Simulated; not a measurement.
## Band table of LaPt2

```
CELL_PARAMETERS angstrom
0.00000 3.88700 3.88700
3.88700 0.00000 3.88700
3.88700 3.88700 0.00000
ATOMIC_POSITIONS crystal
La 0.50000 0.50000 0.50000
La 0.75000 0.75000 0.75000
Pt 0.12500 0.12500 0.12500
Pt 0.62500 0.12500 0.12500
Pt 0.12500 0.12500 0.62500
Pt 0.12500 0.62500 0.12500
```

Atoms are numbered in the order listed.

The cell comes from COD entry 2310886, which wasn't checked; take it as a given geometry.

No spin–orbit coupling, which matters for the heavy atoms here.

The calculation used DFT, PBE, all-electron LAPW, scalar-relativistic.

Sampling and basis: a Γ-centred 8×8×8 k mesh, Fermi–Dirac smearing of 0.05 eV, basis error target 0.5 meV/atom, no spin polarisation.

Path points, in fractions of the reciprocal vectors: Γ (0.000, 0.000, 0.000), X (0.500, 0.000, 0.500), U (0.625, 0.250, 0.625), K (0.375, 0.375, 0.750), L (0.500, 0.500, 0.500), W (0.500, 0.250, 0.750). Levels in eV from the Fermi level; bands 85 to 134, counted from the lowest band of the run. The gap is zero.

```
# k(1/Å) point b85 b86 b87 b88 b89 b90 b91 b92 b93 b94 b95 b96 b97 b98 b99 b100 b101 b102 b103 b104 b105 b106 b107 b108 b109 b110 b111 b112 b113 b114 b115 b116 b117 b118 b119 b120 b121 b122 b123 b124 b125 b126 b127 b128 b129 b130 b131 b132 b133 b134
0.000 Γ -16.99 -16.99 -16.99 -16.08 -16.08 -16.08 -8.56 -6.11 -6.11 -6.11 -5.93 -4.93 -4.93 -4.07 -4.07 -4.07 -2.25 -2.25 -2.25 -2.10 -2.10 -2.10 -1.99 -1.99 -1.50 -1.50 0.09 0.09 0.09 0.23 0.23 0.23 0.24 1.75 1.77 1.77 1.77 1.85 1.85 1.85 2.34 2.34 2.34 2.38 2.38 2.38 2.55 2.55 2.55 2.73
0.101 - -16.99 -16.99 -16.97 -16.10 -16.08 -16.08 -8.51 -6.11 -6.07 -6.07 -5.88 -4.92 -4.90 -4.15 -4.07 -4.07 -2.37 -2.24 -2.24 -2.20 -2.14 -2.14 -2.02 -2.00 -1.43 -1.29 -0.22 -0.22 -0.02 0.00 0.24 0.49 0.49 1.71 1.71 1.77 1.77 1.86 1.94 1.94 2.34 2.34 2.34 2.37 2.37 2.39 2.55 2.55 2.56 2.91
0.202 - -17.02 -17.02 -16.94 -16.15 -16.05 -16.05 -8.34 -6.12 -5.95 -5.95 -5.74 -4.89 -4.84 -4.33 -4.06 -4.06 -2.59 -2.40 -2.28 -2.28 -2.22 -2.22 -2.11 -2.01 -1.32 -0.99 -0.61 -0.61 -0.43 -0.28 0.30 0.72 0.72 1.69 1.69 1.78 1.81 1.86 2.04 2.04 2.31 2.31 2.35 2.38 2.38 2.42 2.56 2.56 2.58 3.30
0.303 - -17.05 -17.05 -16.89 -16.21 -16.01 -16.01 -8.09 -6.15 -5.75 -5.75 -5.53 -4.86 -4.73 -4.52 -4.04 -4.04 -2.83 -2.63 -2.47 -2.47 -2.30 -2.23 -2.23 -2.03 -1.39 -1.27 -0.98 -0.98 -0.56 -0.21 0.44 0.83 0.83 1.77 1.77 1.79 1.85 1.86 2.13 2.13 2.26 2.26 2.36 2.42 2.42 2.46 2.57 2.57 2.61 3.69
0.404 - -17.09 -17.09 -16.82 -16.29 -15.97 -15.97 -7.76 -6.18 -5.50 -5.50 -5.26 -4.82 -4.65 -4.58 -3.99 -3.99 -3.10 -2.85 -2.74 -2.74 -2.62 -2.25 -2.25 -2.04 -2.02 -1.33 -1.32 -1.32 -0.71 0.19 0.66 0.88 0.88 1.80 1.83 1.89 1.91 1.91 2.19 2.19 2.22 2.22 2.38 2.48 2.48 2.50 2.60 2.60 2.67 4.06
0.505 - -17.12 -17.12 -16.76 -16.37 -15.92 -15.92 -7.38 -6.21 -5.21 -5.21 -4.99 -4.75 -4.70 -4.40 -3.91 -3.91 -3.43 -3.08 -3.05 -3.05 -3.03 -2.59 -2.34 -2.34 -2.04 -1.61 -1.61 -1.45 -0.66 0.47 0.93 0.94 0.94 1.79 1.83 1.91 2.03 2.03 2.19 2.19 2.25 2.25 2.41 2.55 2.56 2.56 2.64 2.64 2.77 4.44
0.606 - -17.15 -17.15 -16.69 -16.44 -15.88 -15.88 -7.00 -6.23 -4.91 -4.91 -4.90 -4.69 -4.51 -4.19 -3.79 -3.78 -3.78 -3.45 -3.36 -3.36 -3.30 -3.07 -2.52 -2.52 -2.02 -1.82 -1.82 -1.61 -0.46 0.55 1.04 1.04 1.20 1.76 1.85 1.93 2.06 2.06 2.23 2.23 2.27 2.27 2.45 2.59 2.65 2.65 2.71 2.71 2.92 4.18
0.707 - -17.17 -17.17 -16.63 -16.51 -15.86 -15.86 -6.64 -6.26 -4.87 -4.70 -4.65 -4.65 -4.18 -4.06 -3.97 -3.81 -3.62 -3.62 -3.61 -3.61 -3.52 -3.47 -2.77 -2.77 -1.97 -1.91 -1.91 -1.76 -0.15 0.43 1.12 1.12 1.43 1.70 1.89 1.93 2.05 2.05 2.27 2.27 2.28 2.28 2.51 2.60 2.69 2.69 2.82 2.82 3.14 3.79
0.808 X -17.18 -17.18 -16.57 -16.57 -15.85 -15.85 -6.38 -6.38 -4.80 -4.80 -4.53 -4.53 -4.05 -4.05 -3.83 -3.83 -3.74 -3.74 -3.74 -3.74 -3.50 -3.50 -2.92 -2.92 -1.94 -1.94 -1.88 -1.88 0.18 0.18 1.16 1.16 1.60 1.60 1.92 1.92 2.04 2.04 2.28 2.28 2.29 2.29 2.57 2.57 2.71 2.71 2.87 2.87 3.44 3.44
0.844 - -17.18 -17.18 -16.57 -16.56 -15.85 -15.85 -6.38 -6.37 -4.80 -4.79 -4.55 -4.53 -4.06 -4.03 -3.86 -3.85 -3.82 -3.75 -3.70 -3.70 -3.49 -3.47 -2.92 -2.90 -1.98 -1.95 -1.88 -1.84 0.17 0.19 1.16 1.17 1.59 1.60 1.91 1.91 2.04 2.04 2.28 2.28 2.29 2.29 2.56 2.57 2.70 2.72 2.87 2.87 3.43 3.46
0.880 - -17.19 -17.18 -16.57 -16.55 -15.85 -15.85 -6.39 -6.35 -4.81 -4.78 -4.60 -4.52 -4.09 -3.98 -3.91 -3.91 -3.90 -3.77 -3.67 -3.63 -3.46 -3.41 -2.91 -2.84 -2.04 -1.96 -1.87 -1.78 0.14 0.22 1.15 1.18 1.59 1.61 1.89 1.90 2.04 2.05 2.27 2.28 2.29 2.30 2.53 2.57 2.68 2.76 2.85 2.87 3.40 3.52
0.915 - -17.20 -17.17 -16.58 -16.54 -15.86 -15.84 -6.41 -6.31 -4.83 -4.77 -4.66 -4.51 -4.13 -4.03 -4.00 -3.94 -3.88 -3.79 -3.67 -3.55 -3.41 -3.33 -2.91 -2.77 -2.10 -1.99 -1.86 -1.72 0.10 0.27 1.13 1.21 1.57 1.64 1.86 1.89 2.04 2.05 2.26 2.27 2.29 2.31 2.49 2.57 2.65 2.80 2.83 2.86 3.36 3.62
0.951 - -17.21 -17.17 -16.60 -16.52 -15.86 -15.84 -6.43 -6.25 -4.85 -4.77 -4.70 -4.49 -4.19 -4.15 -4.08 -3.98 -3.82 -3.79 -3.67 -3.46 -3.36 -3.25 -2.91 -2.69 -2.16 -2.02 -1.84 -1.65 0.05 0.34 1.12 1.24 1.56 1.66 1.82 1.87 2.04 2.06 2.24 2.27 2.29 2.32 2.45 2.57 2.62 2.79 2.84 2.86 3.30 3.76
0.987 - -17.22 -17.16 -16.61 -16.50 -15.87 -15.83 -6.46 -6.18 -4.88 -4.83 -4.68 -4.47 -4.28 -4.25 -4.16 -4.01 -3.84 -3.70 -3.69 -3.36 -3.30 -3.16 -2.91 -2.61 -2.21 -2.07 -1.82 -1.58 -0.01 0.42 1.10 1.28 1.54 1.69 1.77 1.84 2.03 2.06 2.23 2.26 2.30 2.33 2.42 2.57 2.59 2.76 2.83 2.92 3.24 3.91
1.023 - -17.23 -17.16 -16.63 -16.47 -15.87 -15.83 -6.49 -6.10 -4.91 -4.89 -4.64 -4.45 -4.41 -4.31 -4.23 -4.04 -3.86 -3.72 -3.60 -3.27 -3.23 -3.07 -2.91 -2.53 -2.25 -2.13 -1.79 -1.52 -0.08 0.51 1.09 1.33 1.51 1.71 1.72 1.81 2.03 2.06 2.21 2.25 2.30 2.35 2.38 2.56 2.57 2.74 2.81 2.99 3.17 4.10
1.058 - -17.24 -17.15 -16.65 -16.44 -15.88 -15.82 -6.53 -6.00 -4.95 -4.94 -4.60 -4.55 -4.44 -4.37 -4.30 -4.07 -3.87 -3.75 -3.51 -3.19 -3.16 -2.97 -2.92 -2.46 -2.29 -2.20 -1.77 -1.45 -0.16 0.60 1.07 1.38 1.49 1.65 1.76 1.77 2.03 2.07 2.19 2.23 2.31 2.35 2.37 2.53 2.57 2.71 2.78 3.07 3.10 4.18
1.094 U -17.25 -17.14 -16.67 -16.42 -15.89 -15.82 -6.58 -5.90 -4.99 -4.98 -4.68 -4.56 -4.44 -4.42 -4.35 -4.10 -3.87 -3.79 -3.42 -3.11 -3.07 -2.92 -2.87 -2.41 -2.33 -2.28 -1.74 -1.37 -0.23 0.69 1.06 1.44 1.46 1.59 1.72 1.79 2.02 2.07 2.17 2.21 2.32 2.32 2.39 2.50 2.57 2.68 2.76 3.03 3.17 4.04
1.156 - -17.25 -17.14 -16.67 -16.41 -15.89 -15.82 -6.60 -5.86 -5.02 -4.98 -4.77 -4.54 -4.51 -4.36 -4.35 -4.10 -3.87 -3.78 -3.39 -3.19 -3.05 -2.88 -2.79 -2.37 -2.33 -2.32 -1.71 -1.32 -0.25 0.70 1.06 1.38 1.49 1.61 1.68 1.82 2.01 2.06 2.16 2.20 2.30 2.33 2.40 2.48 2.58 2.67 2.74 2.97 3.26 4.01
1.218 - -17.25 -17.15 -16.67 -16.40 -15.89 -15.82 -6.60 -5.85 -5.03 -4.98 -4.86 -4.60 -4.50 -4.35 -4.31 -4.06 -3.87 -3.74 -3.38 -3.34 -3.07 -2.83 -2.71 -2.38 -2.34 -2.28 -1.67 -1.25 -0.25 0.64 1.07 1.30 1.48 1.61 1.69 1.86 1.98 2.04 2.16 2.20 2.28 2.34 2.40 2.46 2.57 2.65 2.74 2.91 3.38 4.03
1.280 - -17.24 -17.16 -16.66 -16.41 -15.88 -15.83 -6.60 -5.86 -5.01 -4.98 -4.92 -4.61 -4.52 -4.34 -4.30 -3.98 -3.87 -3.70 -3.47 -3.38 -3.09 -2.80 -2.66 -2.42 -2.32 -2.24 -1.63 -1.18 -0.23 0.56 1.08 1.24 1.46 1.58 1.77 1.89 1.94 2.01 2.17 2.20 2.27 2.35 2.39 2.46 2.58 2.62 2.74 2.88 3.49 4.04
1.341 - -17.24 -17.16 -16.66 -16.41 -15.88 -15.83 -6.60 -5.87 -5.00 -4.99 -4.94 -4.61 -4.53 -4.33 -4.30 -3.94 -3.87 -3.68 -3.54 -3.38 -3.11 -2.79 -2.64 -2.44 -2.31 -2.23 -1.62 -1.15 -0.21 0.52 1.08 1.21 1.45 1.57 1.83 1.87 1.94 1.99 2.17 2.20 2.26 2.36 2.38 2.46 2.59 2.60 2.75 2.86 3.53 4.04
1.403 - -17.24 -17.16 -16.66 -16.41 -15.88 -15.83 -6.60 -5.86 -5.01 -4.98 -4.92 -4.61 -4.52 -4.34 -4.30 -3.98 -3.87 -3.70 -3.47 -3.38 -3.09 -2.80 -2.66 -2.42 -2.32 -2.24 -1.63 -1.18 -0.23 0.56 1.08 1.24 1.46 1.58 1.77 1.89 1.94 2.01 2.17 2.20 2.27 2.35 2.39 2.46 2.58 2.62 2.74 2.88 3.49 4.04
1.465 - -17.25 -17.15 -16.67 -16.40 -15.89 -15.82 -6.60 -5.85 -5.03 -4.98 -4.86 -4.60 -4.50 -4.35 -4.31 -4.06 -3.87 -3.74 -3.38 -3.34 -3.07 -2.83 -2.71 -2.38 -2.34 -2.28 -1.67 -1.25 -0.25 0.64 1.07 1.30 1.48 1.61 1.69 1.86 1.98 2.04 2.16 2.20 2.28 2.34 2.40 2.46 2.57 2.65 2.74 2.91 3.38 4.03
1.527 - -17.25 -17.14 -16.67 -16.41 -15.89 -15.82 -6.60 -5.86 -5.02 -4.98 -4.77 -4.54 -4.51 -4.36 -4.35 -4.10 -3.87 -3.78 -3.39 -3.19 -3.05 -2.88 -2.79 -2.37 -2.33 -2.32 -1.71 -1.32 -0.25 0.70 1.06 1.38 1.49 1.61 1.68 1.82 2.01 2.06 2.16 2.20 2.30 2.33 2.40 2.48 2.58 2.67 2.74 2.97 3.26 4.01
1.589 K -17.25 -17.14 -16.67 -16.42 -15.89 -15.82 -6.58 -5.90 -4.99 -4.98 -4.68 -4.56 -4.44 -4.42 -4.35 -4.10 -3.87 -3.79 -3.42 -3.11 -3.07 -2.92 -2.87 -2.41 -2.33 -2.28 -1.74 -1.37 -0.23 0.69 1.06 1.44 1.46 1.59 1.72 1.79 2.02 2.07 2.17 2.21 2.32 2.32 2.39 2.50 2.57 2.68 2.76 3.03 3.17 4.04
1.696 - -17.26 -17.11 -16.73 -16.34 -15.92 -15.82 -6.77 -5.62 -5.11 -5.04 -5.03 -4.61 -4.54 -4.44 -4.25 -4.18 -3.93 -3.78 -3.19 -3.00 -2.93 -2.80 -2.53 -2.50 -2.38 -2.31 -1.65 -1.14 -0.43 0.87 1.04 1.38 1.43 1.56 1.60 1.89 2.03 2.06 2.11 2.12 2.25 2.35 2.41 2.43 2.60 2.61 2.67 2.85 3.51 3.64
1.803 - -17.24 -17.08 -16.79 -16.28 -15.95 -15.84 -7.04 -5.58 -5.34 -5.26 -4.91 -4.75 -4.51 -4.31 -4.30 -4.08 -3.97 -3.57 -3.26 -2.98 -2.88 -2.50 -2.45 -2.40 -2.29 -2.16 -1.58 -0.90 -0.62 0.85 1.03 1.31 1.36 1.36 1.73 1.87 2.01 2.04 2.07 2.09 2.19 2.34 2.39 2.45 2.54 2.60 2.62 2.71 3.28 3.96
1.910 - -17.19 -17.05 -16.84 -16.24 -15.99 -15.89 -7.36 -5.67 -5.59 -5.43 -4.93 -4.82 -4.62 -4.43 -4.20 -3.75 -3.63 -3.59 -3.28 -2.80 -2.70 -2.42 -2.32 -2.28 -2.22 -1.80 -1.47 -0.79 -0.71 0.63 0.99 1.15 1.24 1.38 1.60 1.83 1.99 2.08 2.08 2.09 2.16 2.27 2.41 2.44 2.49 2.56 2.59 2.63 2.98 4.46
2.018 - -17.13 -17.03 -16.89 -16.20 -16.02 -15.94 -7.71 -5.80 -5.78 -5.61 -5.17 -4.72 -4.67 -4.58 -4.26 -3.89 -3.31 -2.95 -2.89 -2.61 -2.48 -2.46 -2.24 -2.19 -2.05 -1.43 -1.28 -0.87 -0.59 0.30 0.78 0.99 1.17 1.45 1.45 1.89 1.94 2.05 2.09 2.13 2.18 2.24 2.42 2.42 2.44 2.54 2.55 2.58 2.78 4.41
2.125 - -17.07 -17.01 -16.93 -16.17 -16.05 -16.00 -8.04 -5.92 -5.92 -5.79 -5.45 -4.80 -4.72 -4.47 -4.24 -4.01 -2.94 -2.63 -2.47 -2.46 -2.32 -2.19 -2.09 -2.09 -2.00 -1.06 -0.97 -0.74 -0.64 -0.07 0.46 0.87 1.04 1.48 1.53 1.88 1.88 2.04 2.05 2.09 2.23 2.27 2.39 2.40 2.40 2.47 2.55 2.57 2.66 3.95
2.232 - -17.02 -17.00 -16.96 -16.13 -16.07 -16.04 -8.32 -6.03 -6.02 -5.95 -5.71 -4.87 -4.84 -4.27 -4.18 -4.05 -2.61 -2.43 -2.34 -2.31 -2.25 -2.15 -2.04 -2.00 -1.49 -0.92 -0.63 -0.61 -0.41 -0.30 0.28 0.73 0.82 1.58 1.61 1.82 1.83 1.98 2.01 2.02 2.30 2.33 2.36 2.37 2.37 2.42 2.55 2.56 2.59 3.41
2.339 - -17.00 -16.99 -16.98 -16.10 -16.08 -16.07 -8.50 -6.09 -6.09 -6.07 -5.87 -4.91 -4.90 -4.12 -4.10 -4.06 -2.34 -2.33 -2.24 -2.19 -2.15 -2.12 -2.01 -2.00 -1.40 -1.30 -0.23 -0.23 -0.06 -0.02 0.23 0.51 0.53 1.69 1.70 1.78 1.78 1.90 1.92 1.94 2.33 2.34 2.35 2.36 2.37 2.39 2.55 2.55 2.56 2.94
2.446 Γ -16.99 -16.99 -16.99 -16.08 -16.08 -16.08 -8.56 -6.11 -6.11 -6.11 -5.93 -4.93 -4.93 -4.07 -4.07 -4.07 -2.25 -2.25 -2.25 -2.10 -2.10 -2.10 -1.99 -1.99 -1.50 -1.50 0.09 0.09 0.09 0.23 0.23 0.23 0.24 1.75 1.77 1.77 1.77 1.85 1.85 1.85 2.34 2.34 2.34 2.38 2.38 2.38 2.55 2.55 2.55 2.73
2.534 - -16.99 -16.99 -16.98 -16.09 -16.08 -16.08 -8.52 -6.09 -6.09 -6.09 -5.89 -4.91 -4.91 -4.10 -4.08 -4.08 -2.29 -2.29 -2.28 -2.15 -2.15 -2.11 -2.00 -2.00 -1.39 -1.39 -0.15 -0.15 -0.04 0.07 0.23 0.46 0.46 1.71 1.71 1.76 1.78 1.89 1.91 1.91 2.34 2.34 2.34 2.37 2.37 2.39 2.55 2.56 2.56 2.87
2.621 - -17.00 -17.00 -16.98 -16.11 -16.07 -16.07 -8.40 -6.04 -6.03 -6.03 -5.78 -4.88 -4.88 -4.18 -4.12 -4.12 -2.42 -2.42 -2.38 -2.22 -2.22 -2.12 -2.02 -2.02 -1.24 -1.24 -0.53 -0.37 -0.37 -0.13 0.23 0.68 0.68 1.65 1.65 1.77 1.81 1.96 1.98 1.98 2.34 2.34 2.35 2.36 2.36 2.40 2.54 2.57 2.57 3.21
2.709 - -17.01 -17.01 -16.98 -16.12 -16.05 -16.05 -8.21 -5.96 -5.95 -5.95 -5.60 -4.81 -4.81 -4.32 -4.16 -4.16 -2.57 -2.57 -2.56 -2.32 -2.32 -2.15 -2.04 -2.04 -1.30 -1.30 -1.20 -0.30 -0.30 -0.26 0.23 0.81 0.81 1.64 1.64 1.78 1.86 2.00 2.04 2.04 2.30 2.30 2.37 2.38 2.38 2.43 2.53 2.60 2.60 3.60
2.796 - -17.02 -17.02 -16.99 -16.12 -16.03 -16.03 -7.97 -5.87 -5.84 -5.84 -5.37 -4.72 -4.72 -4.47 -4.20 -4.20 -2.80 -2.71 -2.71 -2.49 -2.49 -2.18 -2.06 -2.06 -1.92 -1.50 -1.50 -0.28 -0.05 -0.05 0.23 0.85 0.85 1.70 1.70 1.77 1.91 1.99 2.08 2.08 2.25 2.25 2.38 2.41 2.41 2.48 2.51 2.64 2.64 3.90
2.884 - -17.03 -17.03 -17.01 -16.10 -16.01 -16.01 -7.71 -5.75 -5.73 -5.73 -5.11 -4.62 -4.58 -4.58 -4.21 -4.21 -3.07 -2.85 -2.85 -2.74 -2.74 -2.63 -2.20 -2.09 -2.09 -1.64 -1.64 -0.17 0.11 0.11 0.23 0.95 0.95 1.77 1.78 1.78 1.95 1.97 2.10 2.10 2.20 2.20 2.39 2.44 2.44 2.49 2.55 2.70 2.70 3.99
2.971 - -17.04 -17.04 -17.04 -16.08 -16.00 -16.00 -7.48 -5.65 -5.65 -5.59 -4.87 -4.72 -4.41 -4.41 -4.19 -4.19 -3.35 -3.26 -3.07 -3.07 -2.96 -2.96 -2.23 -2.12 -2.12 -1.69 -1.69 0.02 0.13 0.13 0.23 1.18 1.18 1.76 1.82 1.82 1.88 2.02 2.11 2.11 2.17 2.17 2.40 2.46 2.46 2.47 2.66 2.76 2.76 3.81
3.059 - -17.07 -17.05 -17.05 -16.05 -15.99 -15.99 -7.32 -5.59 -5.59 -5.39 -4.82 -4.64 -4.28 -4.28 -4.06 -4.06 -3.74 -3.59 -3.43 -3.43 -3.05 -3.05 -2.24 -2.14 -2.14 -1.69 -1.69 0.08 0.08 0.23 0.23 1.43 1.43 1.74 1.78 1.78 1.81 2.06 2.10 2.10 2.15 2.15 2.40 2.45 2.48 2.48 2.80 2.80 2.80 3.48
3.146 L -17.08 -17.05 -17.05 -16.04 -15.99 -15.99 -7.27 -5.58 -5.58 -5.28 -4.83 -4.59 -4.25 -4.25 -3.92 -3.79 -3.79 -3.76 -3.76 -3.70 -3.08 -3.08 -2.25 -2.15 -2.15 -1.69 -1.69 0.06 0.06 0.23 0.33 1.62 1.62 1.66 1.66 1.71 1.79 2.08 2.10 2.10 2.15 2.15 2.41 2.44 2.49 2.49 2.82 2.82 2.93 3.27
3.218 - -17.12 -17.06 -17.00 -16.08 -15.98 -15.95 -7.24 -5.58 -5.55 -5.27 -4.84 -4.59 -4.26 -4.24 -3.97 -3.88 -3.84 -3.69 -3.68 -3.65 -3.09 -3.08 -2.25 -2.17 -2.16 -1.71 -1.69 -0.06 0.11 0.25 0.32 1.57 1.60 1.68 1.72 1.73 1.80 2.05 2.09 2.10 2.15 2.17 2.41 2.44 2.49 2.49 2.81 2.83 2.98 3.27
3.289 - -17.17 -17.07 -16.93 -16.14 -15.97 -15.91 -7.18 -5.60 -5.49 -5.24 -4.85 -4.61 -4.31 -4.22 -4.06 -3.97 -3.85 -3.68 -3.59 -3.51 -3.11 -3.07 -2.27 -2.23 -2.18 -1.75 -1.69 -0.29 0.08 0.25 0.47 1.47 1.60 1.68 1.74 1.77 1.89 2.02 2.07 2.12 2.16 2.22 2.42 2.44 2.49 2.50 2.77 2.84 3.13 3.29
3.360 - -17.20 -17.08 -16.86 -16.21 -15.95 -15.88 -7.08 -5.62 -5.39 -5.19 -4.88 -4.61 -4.41 -4.24 -4.12 -4.02 -3.83 -3.72 -3.50 -3.39 -3.10 -3.03 -2.37 -2.25 -2.21 -1.84 -1.69 -0.56 -0.10 0.44 0.63 1.37 1.58 1.67 1.73 1.79 1.96 2.03 2.05 2.15 2.16 2.26 2.42 2.45 2.49 2.52 2.72 2.86 3.31 3.34
3.432 - -17.23 -17.10 -16.80 -16.28 -15.93 -15.85 -6.94 -5.67 -5.25 -5.12 -4.91 -4.59 -4.51 -4.33 -4.09 -4.07 -3.80 -3.80 -3.45 -3.34 -3.06 -2.93 -2.50 -2.26 -2.22 -2.03 -1.68 -0.80 -0.22 0.59 0.79 1.27 1.54 1.66 1.72 1.82 1.94 2.02 2.11 2.16 2.18 2.30 2.41 2.49 2.51 2.53 2.70 2.88 3.34 3.60
3.503 - -17.24 -17.13 -16.73 -16.34 -15.91 -15.83 -6.78 -5.75 -5.10 -5.05 -4.96 -4.58 -4.53 -4.41 -4.16 -4.02 -3.85 -3.75 -3.47 -3.35 -3.03 -2.79 -2.60 -2.32 -2.26 -2.23 -1.66 -0.99 -0.27 0.63 0.95 1.22 1.49 1.63 1.76 1.85 1.93 2.00 2.17 2.17 2.22 2.34 2.40 2.50 2.54 2.54 2.72 2.88 3.41 3.85
3.575 - -17.24 -17.16 -16.66 -16.41 -15.88 -15.83 -6.60 -5.87 -5.00 -4.99 -4.94 -4.61 -4.53 -4.33 -4.30 -3.94 -3.87 -3.68 -3.54 -3.38 -3.11 -2.79 -2.64 -2.44 -2.31 -2.23 -1.62 -1.15 -0.21 0.52 1.08 1.21 1.45 1.57 1.83 1.87 1.94 1.99 2.17 2.20 2.26 2.36 2.38 2.46 2.59 2.60 2.75 2.86 3.53 4.04
3.646 - -17.23 -17.19 -16.60 -16.47 -15.86 -15.83 -6.41 -6.03 -4.99 -4.97 -4.80 -4.62 -4.57 -4.46 -4.10 -3.88 -3.86 -3.65 -3.57 -3.40 -3.25 -3.13 -2.52 -2.36 -2.36 -2.24 -1.55 -1.31 -0.08 0.33 1.19 1.23 1.42 1.50 1.88 1.89 1.95 1.98 2.19 2.21 2.31 2.37 2.37 2.41 2.65 2.66 2.76 2.82 3.71 4.03
3.718 W -17.21 -17.21 -16.53 -16.53 -15.84 -15.84 -6.21 -6.21 -4.98 -4.98 -4.67 -4.67 -4.57 -4.57 -3.85 -3.85 -3.84 -3.84 -3.42 -3.42 -3.34 -3.34 -2.43 -2.43 -2.28 -2.28 -1.44 -1.44 0.12 0.12 1.23 1.23 1.44 1.44 1.89 1.89 1.97 1.97 2.21 2.21 2.35 2.35 2.38 2.38 2.69 2.69 2.77 2.77 3.90 3.90
3.768 - -17.21 -17.21 -16.53 -16.53 -15.84 -15.84 -6.22 -6.22 -4.97 -4.97 -4.68 -4.68 -4.54 -4.54 -3.86 -3.86 -3.83 -3.83 -3.45 -3.45 -3.32 -3.32 -2.44 -2.44 -2.28 -2.28 -1.46 -1.46 0.13 0.13 1.22 1.22 1.46 1.46 1.87 1.87 1.98 1.98 2.21 2.21 2.35 2.35 2.38 2.38 2.69 2.69 2.77 2.77 3.87 3.87
3.819 - -17.21 -17.21 -16.54 -16.54 -15.84 -15.84 -6.24 -6.24 -4.93 -4.93 -4.70 -4.70 -4.48 -4.48 -3.88 -3.88 -3.82 -3.82 -3.50 -3.50 -3.30 -3.30 -2.49 -2.49 -2.25 -2.25 -1.51 -1.51 0.15 0.15 1.21 1.21 1.51 1.51 1.84 1.84 2.01 2.01 2.21 2.21 2.34 2.34 2.40 2.40 2.71 2.71 2.77 2.77 3.81 3.81
3.869 - -17.20 -17.20 -16.54 -16.54 -15.84 -15.84 -6.27 -6.27 -4.88 -4.88 -4.70 -4.70 -4.40 -4.40 -3.90 -3.90 -3.81 -3.81 -3.55 -3.55 -3.29 -3.29 -2.56 -2.56 -2.22 -2.22 -1.57 -1.57 0.17 0.17 1.20 1.20 1.56 1.56 1.82 1.82 2.03 2.03 2.22 2.22 2.33 2.33 2.42 2.42 2.72 2.72 2.78 2.78 3.72 3.72
3.920 - -17.20 -17.20 -16.55 -16.55 -15.85 -15.85 -6.31 -6.31 -4.83 -4.83 -4.69 -4.69 -4.29 -4.29 -3.92 -3.92 -3.80 -3.80 -3.60 -3.60 -3.30 -3.30 -2.65 -2.65 -2.17 -2.17 -1.64 -1.64 0.18 0.18 1.19 1.19 1.60 1.60 1.82 1.82 2.04 2.04 2.23 2.23 2.32 2.32 2.45 2.45 2.74 2.74 2.79 2.79 3.63 3.63
3.970 - -17.19 -17.19 -16.56 -16.56 -15.85 -15.85 -6.34 -6.34 -4.81 -4.81 -4.65 -4.65 -4.17 -4.17 -3.95 -3.95 -3.79 -3.79 -3.63 -3.63 -3.34 -3.34 -2.75 -2.75 -2.11 -2.11 -1.71 -1.71 0.19 0.19 1.18 1.18 1.61 1.61 1.85 1.85 2.04 2.04 2.25 2.25 2.31 2.31 2.49 2.49 2.74 2.74 2.82 2.82 3.55 3.55
4.021 - -17.18 -17.18 -16.56 -16.56 -15.85 -15.85 -6.36 -6.36 -4.80 -4.80 -4.59 -4.59 -4.05 -4.05 -3.98 -3.98 -3.79 -3.79 -3.66 -3.66 -3.40 -3.40 -2.83 -2.83 -2.05 -2.05 -1.78 -1.78 0.18 0.18 1.17 1.17 1.60 1.60 1.88 1.88 2.05 2.05 2.27 2.27 2.30 2.30 2.52 2.52 2.73 2.73 2.84 2.84 3.49 3.49
4.071 - -17.18 -17.18 -16.57 -16.57 -15.85 -15.85 -6.38 -6.38 -4.80 -4.80 -4.55 -4.55 -4.04 -4.04 -3.89 -3.89 -3.78 -3.78 -3.69 -3.69 -3.46 -3.46 -2.90 -2.90 -1.99 -1.99 -1.84 -1.84 0.18 0.18 1.16 1.16 1.60 1.60 1.91 1.91 2.04 2.04 2.28 2.28 2.29 2.29 2.56 2.56 2.72 2.72 2.87 2.87 3.45 3.45
4.122 X -17.18 -17.18 -16.57 -16.57 -15.85 -15.85 -6.38 -6.38 -4.80 -4.80 -4.53 -4.53 -4.05 -4.05 -3.83 -3.83 -3.74 -3.74 -3.74 -3.74 -3.50 -3.50 -2.92 -2.92 -1.94 -1.94 -1.88 -1.88 0.18 0.18 1.16 1.16 1.60 1.60 1.92 1.92 2.04 2.04 2.28 2.28 2.29 2.29 2.57 2.57 2.71 2.71 2.87 2.87 3.44 3.44
```

The run behind this (6 atoms in its input) needed 3.2 min on 2 threads (processor not recorded). The program was a development build.
